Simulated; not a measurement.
NbRh: zone-centre modes under pressure

NbRh, P4/mmm, a = 2.830 Å, c = 3.833 Å. The structure is a COD entry; whether it is the stable form wasn't checked. The program: PBEsol, PAW, 420 eV, Γ-centred 14×14×12 mesh on 2 atoms, Fermi-Dirac smearing 0.15 eV; no spin polarisation. Cell and atoms are relaxed at each pressure with the symmetry kept; optical modes at Γ by linear response, in cm⁻¹, matched by rank (the highest 2 distinct ones).

| P (GPa) | V (Å³/atom) | ω1 | ω2 |
| --- | --- | --- | --- |
| 0 | 15.348 | 155.4 | 217.9 |
| 2 | 15.223 | 158.7 | 222.7 |
| 6 | 14.988 | ? | ? |

**Question.** Get each mode's Grüneisen parameter γ = −d ln ω/d ln V from the other rows and predict the missing frequencies.

**Answer.** ln(V/V0) = 0.0000, -0.0082, -0.0237; a line through ln(ω/ω0) of the 2 known rows gives ω1: γ = 2.563, predicted 165.1, computed 165.0; ω2: γ = 2.657, predicted 232.1, computed 231.9. The worst miss is 0.1 %, or 1 % of the shift under pressure, so a constant γ serves at that level. In a metal these frequencies hang on the mesh and smearing.

Run times: 3 timed runs behind this (PBEsol phonon) took 1.7 to 1.9 min of wall time each, on one thread of Arm Neoverse V1. Launch command: `dft run input.yaml --threads 1 --pin off --max-ram 3072MiB --backend cpu --events-out ev --progress --plain --runs-dir out`. The hosts were shared with other jobs. The program was a development build.
